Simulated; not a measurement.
Crystal: TiSe2.

```
Se Ti
1.0
     3.53600    0.00000    0.00000
    -1.76800    3.06227    0.00000
     0.00000    0.00000    6.00400
Se Ti
2 1
Direct
  0.66667 0.33333 0.74480
  0.33333 0.66667 0.25520
  0.00000 0.00000 0.00000
```

```yaml
Program: an electronic-structure code
Task: relaxation of cell and atoms
Functional: revPBE
Dispersion: D4
Potentials_or_basis: built-in PAW
Cutoff: "420 eV (not typed: the program's choice for these potentials)"
k_mesh: 9 × 9 × 5
Occupations: fermi-dirac, width 0.05 eV
Spin: no spin polarisation
```

At the start: volume 21.67 Å³/atom.

Question: How do energy, volume and symmetry change on relaxing?

Answer: It ends after 5 steps and the volume is 20.70 Å³/atom (-4.5 %); space group P-3m1 (No. 164, to 0.05 Å).

The path:
| step | energy change (eV) | largest force (eV/Å) | volume (Å³) |
| --- | --- | --- | --- |
| 1 | 0.0000 | 0.1203 | 65.01 |
| 2 | -0.0166 | 0.0048 | 62.62 |
| 3 | -0.0174 | 0.0146 | 62.09 |
| 4 | -0.0174 | 0.0024 | 62.10 |
| 5 | -0.0171 | 0.0025 | 62.10 |

Final structure:
```cif
data_structure
_symmetry_space_group_name_H-M 'P 1'
_symmetry_Int_Tables_number 1
_cell_length_a 3.4930
_cell_length_b 3.4930
_cell_length_c 5.8773
_cell_angle_alpha 90.000
_cell_angle_beta 90.000
_cell_angle_gamma 120.000
_cell_volume 62.10
loop_
_atom_site_label
_atom_site_type_symbol
_atom_site_fract_x
_atom_site_fract_y
_atom_site_fract_z
_atom_site_occupancy
Se1 Se 0.66667 0.33333 0.73612 1
Se2 Se 0.33333 0.66667 0.26388 1
Ti1 Ti 0.00000 0.00000 0.00000 1
```

Caveat: the plane-wave basis is chosen anew once the cell has moved, so the energies of steps on either side of that aren't comparable; the PAW data sets come from PBE, with cores solved anew for the run's functional, which leaves a small shift of forces and pressure.

The revPBE+D4 cell relaxation behind this (3 atoms in its input) took 43 s of wall time on 2 threads of Intel Xeon at 2.5 GHz (Skylake/Cascade Lake), with a peak memory of 0.44 GiB. Command: `dft run input.yaml --threads 2 --pin off --max-ram 5632MiB --backend cpu --events-out ev --progress --plain --runs-dir out`. The host was shared with other jobs. The program was a development build.
